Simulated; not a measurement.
The system is MnPt.

```
Pt Mn
1.0
     2.83000    0.00000    0.00000
     0.00000    2.83000    0.00000
     0.00000    0.00000    3.66000
Pt Mn
1 1
Direct
  0.50000 0.50000 0.50000
  0.00000 0.00000 0.00000
```

```yaml
Program: an electronic-structure code
Task: relaxation of cell and atoms
Functional: PBEsol
Potentials_or_basis: built-in PAW
Cutoff: "420 eV (not typed: the program's choice for these potentials)"
k_mesh: 9 × 9 × 7
Occupations: fermi-dirac, width 0.05 eV
Spin: collinear spin, ferromagnetic start
Starting_moments: "[0.0, 4.0] μB"
```

At the start: volume 14.66 Å³/atom.

**Question.** Where does the relaxation end?

**Answer.** It ends after 7 steps and the volume is 14.46 Å³/atom (-1.4 %); space group P4/mmm (No. 123, to 0.05 Å); moment 4.35 μB per cell.

The path:
| step | energy change (eV) | largest force (eV/Å) | volume (Å³) |
| --- | --- | --- | --- |
| 1 | 0.0000 | 0.0000 | 29.31 |
| 2 | -0.0148 | 0.0000 | 28.27 |
| 3 | -0.0224 | 0.0000 | 28.64 |
| 4 | -0.0308 | 0.0000 | 28.93 |
| 5 | -0.0315 | 0.0000 | 28.90 |
| 6 | -0.0315 | 0.0000 | 28.91 |
| 7 | -0.0314 | 0.0000 | 28.91 |

Final structure:
```
Pt Mn
1.0
     2.90174    0.00000    0.00000
     0.00000    2.90174    0.00000
     0.00000    0.00000    3.43400
Pt Mn
1 1
Direct
  0.50000 0.50000 0.50000
  0.00000 0.00000 0.00000
```

Caveat: the plane-wave basis is chosen anew once the cell has moved, so the energies of steps on either side of that aren't comparable; the PAW data sets come from PBE, with cores solved anew for the run's functional, which leaves a small shift of forces and pressure.

The PBEsol cell relaxation behind this (2 atoms in its input) took 19 s (wall time) on 2 threads of Intel Xeon Platinum 8488C (Sapphire Rapids), with a peak memory of 0.42 GiB. Command: `dft run input.yaml --threads 2 --pin off --max-ram 5632MiB --backend cpu --events-out ev --progress --plain --runs-dir out`. The host was shared, so the time is rough. The program was a development build.
